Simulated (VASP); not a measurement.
Runs of VASP 6.6.1 on SrB6. The structure is cubic, space group Pm-3m (No. 221). Conventional cell: a = 4.190 Å, b = 4.190 Å, c = 4.190 Å, α = 90.00°, β = 90.00°, γ = 90.00°. Sr (site symmetry m-3m) is surrounded by 24 B at 3.09 Å. B (site symmetry 4mm) has 5 B at 1.73 to 1.74 Å as nearest neighbours. 

| level | potentials or basis | gap on the mesh (eV) | pressure (GPa) | largest force (eV/Å) |
| --- | --- | --- | --- | --- |
| LDA | VASP PAW LDA potentials, release 64 (Sr_sv, B) | 0.05 | -4.4 | 0.75 |
| PBE | VASP PAW PBE potentials, release 64 (Sr_sv, B) | 0.16 | 2.3 | (a) |
| PBEsol | VASP PAW PBE potentials, release 64 (Sr_sv, B) | (b) | -0.1 | 0.97 |
| r2SCAN | VASP PAW PBE potentials, release 64 (Sr_sv, B) | 0.25 | 1.4 | (c) |
| TB-mBJ | VASP PAW PBE potentials, release 64 (Sr_sv, B) | 0.44 | - | - |

Alike in all rows: task band structure; no spin polarisation; cell as given; k mesh 6 × 6 × 6; cutoff (eV) 520; smearing gaussian 0.02 eV.

**Question.** Estimate the missing entries.

**Answer.** (a) 0.96; (b) 0.06; (c) 0.90.

Caveats: the PAW data sets were made with another functional, which shifts forces and pressure a little (some runs).

A k mesh can miss the band edges, and the runs leave out spin-orbit coupling on Sr.

Wall-clock times with 7 atoms in the input: LDA band structure, 37 s; PBE band structure, 41 s; PBEsol band structure, 42 s; TB-mBJ band structure, 96 s; r2SCAN band structure, 2.1 min. They ran on 2 MPI ranks of Intel Xeon Platinum 8259CL (Skylake/Cascade Lake). Launch command: `mpirun -np 2 vasp_std > vasp.out`. This isn't a like-for-like benchmark. The hosts were shared with other jobs, which can slow a run.
